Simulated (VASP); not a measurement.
PtSe2: relaxation of cell and atoms with PBE+D3(BJ)

Slab: PtSe2, a slab with vacuum.

```
Se Pt
1.0
     3.73333    0.00000    0.00000
    -1.86666    3.23316    0.00000
     0.00000    0.00000   25.59300
Se Pt
4 2
Direct
  0.66667 0.33333 0.35140
  0.33333 0.66667 0.45346
  0.66667 0.33333 0.54654
  0.33333 0.66667 0.64860
  0.00000 0.00000 0.40303
  0.00000 0.00000 0.59697
```

```yaml
Program: VASP 6.6.1
Task: relaxation of cell and atoms
Functional: PBE
Dispersion: D3(BJ)
Potentials_or_basis: VASP PAW PBE potentials, release 64 (Se, Pt)
Cutoff: 600 eV
k_mesh: 9 × 9 × 1
Occupations: gaussian, width 0.03 eV
Spin: no spin polarisation
Further_INCAR_settings: ALGO = Normal; EDIFF = 1e-07; IBRION = 2; EDIFFG = -0.005; NSW = 90; ISIF = 3
```

- Relaxed volume: 51.51 Å³/atom
- Relaxed cell: a = 3.734 Å, b = 3.734 Å, c = 25.593 Å, α = 90.00°, β = 90.00°, γ = 120.00°
- Space group after relaxing (to 0.05 Å): P-3m1 (No. 164)
- Energy gained by relaxing: 0.0 meV/atom
- Ionic steps: 9
- Largest force after relaxing: 0.003 eV/Å
- Band gap on the k mesh: 0.35 eV, indirect (least direct gap 0.79 eV)
- Dispersion energy per atom: -0.384 eV

Forces on the atoms (eV/Å):
```
Se   0.000  0.000  0.002
Se   0.000  0.000  0.003
Se   0.000  0.000 -0.003
Se   0.000  0.000 -0.002
Pt   0.000  0.000  0.001
Pt   0.000  0.000 -0.001
```

Final structure:
```
CELL_PARAMETERS angstrom
3.73407 0.00000 0.00000
-1.86704 3.23380 0.00000
0.00000 0.00000 25.59300
ATOMIC_POSITIONS crystal
Se 0.66667 0.33333 0.35144
Se 0.33333 0.66667 0.45345
Se 0.66667 0.33333 0.54655
Se 0.33333 0.66667 0.64856
Pt 0.00000 0.00000 0.40306
Pt 0.00000 0.00000 0.59694
```

Levels at points of the mesh, in eV from the valence-band top:
```
           k point  band 20  band 21  band 22  band 23  band 24  band 25
(0.00, 0.00, 0.00)    -0.90    -0.90    -0.26     1.70     1.70     2.21
```

Wall time 4.7 min on 2 MPI ranks on Intel(R) Xeon(R) Platinum 8488C (Sapphire Rapids), with other jobs on the host, peak memory 0.54 GiB a rank.

Caveat: spin-orbit coupling is left out, which moves the levels of the heavy elements. Expect the measured gap to be larger: semilocal functionals such as PBE lack the derivative discontinuity.
